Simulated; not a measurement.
## Si: other elements on the same sites

Computed with DFT r2SCAN, scalar-relativistic, plane waves, PAW. Run with 500 eV cutoff, 12×12×6 k-mesh, Gaussian smearing of 0.02 eV, no spin polarisation.

The relaxed crystal:

```xyz
4
Lattice="3.8319 0.0000 0.0000 -1.9160 3.3185 0.0000 0.0000 0.0000 6.3418" Properties=species:S:1:pos:R:3 pbc="T T T"
Si    0.0000    2.2124    0.4001
Si    1.9160    1.1062    3.5710
Si    0.0000    2.2124    2.7708
Si    1.9160    1.1062    5.9417
```

Each substitution replaces an element on all its sites; cell and atoms are then relaxed within the symmetry of the start. The crystals needn't be the stable forms of their compositions. Lengths are those of the primitive cell. Mesh and smearing follow each crystal's size and gap, and all runs are without spin polarisation. Gaps are generalised Kohn–Sham gaps over the whole zone.

Energies of formation count from the elements' standard states in the same functional (gases as molecules, bromine and mercury as crystals, carbon as graphite, phosphorus as black phosphorus), at zero temperature and without zero-point motion.

Spin-orbit coupling is left out, which matters for the bands and energies of heavy elements.

| formula | V (Å³/atom) | a (Å) | b (Å) | c (Å) | gap (eV) | space group | ΔH_f (eV/atom) |
| --- | --- | --- | --- | --- | --- | --- | --- |
| Si | 20.16 | 3.832 | 3.832 | 6.342 | 0.61 | P6_3/mmc (194) | 0.012 |

Question: What does Si→Pb do to the volume, the gap and the stability?

Answer: Pb: the volume per atom increases by 21.93 Å³ to 42.10 Å³ (+108.8 %), it is a metal, the formation energy is 0.216 eV/atom against 0.012 before, space group P6_3/mmc (194).

Question: What does Si→Ge do to the volume, the gap and the stability?

Answer: Ge: the volume per atom goes up by 2.66 Å³ to 22.82 Å³ (+13.2 %), the gap is 0.10 eV (direct), the formation energy is 0.015 eV/atom against 0.012 before, space group P6_3/mmc (194).

Question: What does Si→Hf do to the volume, the gap and the stability?

Answer: Hf: the volume per atom rises by 10.91 Å³ to 31.07 Å³ (+54.1 %), it is a metal, the formation energy is 1.871 eV/atom against 0.012 before, space group P6/mmm (191).

Question: What does Si→C do to the volume, the gap and the stability?

Answer: C: the volume per atom goes down by 14.51 Å³ to 5.66 Å³ (-72.0 %), the gap is 3.59 eV (indirect), the formation energy is 0.141 eV/atom against 0.012 before, space group P6_3/mmc (194).

Run times: 12 of the runs behind this took 2.8 s to 3.5 min of wall time each (median 17 s), on one thread of various AMD EPYC, Arm Neoverse and Intel Xeon processors (where recorded). Launch command of the longest: `dft run input.yaml --threads 1 --pin off --max-ram 2560MiB --backend cpu --events-out ev --progress --plain --runs-dir out`. Some hosts were shared, so the times are rough. The program was a development build.
